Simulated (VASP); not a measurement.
Crystal: TaGa3.

```
CELL_PARAMETERS angstrom
-1.89517 1.89517 4.33188
1.89517 -1.89517 4.33188
1.89517 1.89517 -4.33188
ATOMIC_POSITIONS crystal
Ta 0.00000 0.00000 0.00000
Ga 0.50000 0.50000 0.00000
Ga 0.75000 0.25000 0.50000
Ga 0.25000 0.75000 0.50000
```

The cell comes from a database or a generator and needn't be the stable form of this composition.

- Program: VASP 6.6.1
- Task: relaxation of cell and atoms
- Functional: PBE
- Potentials or basis: VASP PAW PBE potentials, release 64 (Ta_pv, Ga_d)
- Cutoff: 600 eV
- k mesh: 6 × 6 × 6
- Occupations: gaussian, width 0.1 eV
- Spin: no spin polarisation

At the start: pressure 4.5 GPa; volume 15.56 Å³/atom.

Problem. How do energy, volume and symmetry change on relaxing?

Solution. Over 3 steps the energy falls by 7.3 meV/atom and the volume is 16.09 Å³/atom (+3.4 %); space group I4/mmm (No. 139, to 0.05 Å).

The path:
```
step  energy change (eV)  largest force (eV/Å)  pressure (GPa)  volume (Å³)
   1              0.0000                0.0000            4.55        62.23
   2             -0.0073                0.0000           -3.46        66.30
   3             -0.0291                0.0000           -0.05        64.36
```

Final structure:
```yaml
crystal:
  lattice:
    - [-1.91709, 1.91709, 4.37780]
    - [1.91709, -1.91709, 4.37780]
    - [1.91709, 1.91709, -4.37780]
  atoms:
    - { symbol: Ta, position: [0.00000, 0.00000, 0.00000] }
    - { symbol: Ga, position: [0.50000, 0.50000, 0.00000] }
    - { symbol: Ga, position: [0.75000, 0.25000, 0.50000] }
    - { symbol: Ga, position: [0.25000, 0.75000, 0.50000] }
```

Caveat: the k mesh is coarse (spacing up to 0.39 Å⁻¹), so the values aren't converged.

Cost: the PBE cell relaxation behind this (4 atoms in its input) took 4.2 min of wall time on one MPI rank of AMD EPYC 7R13 (Zen 3). The command was `mpirun -np 1 vasp_std > vasp.out`. The host was shared with other jobs, which can slow a run.
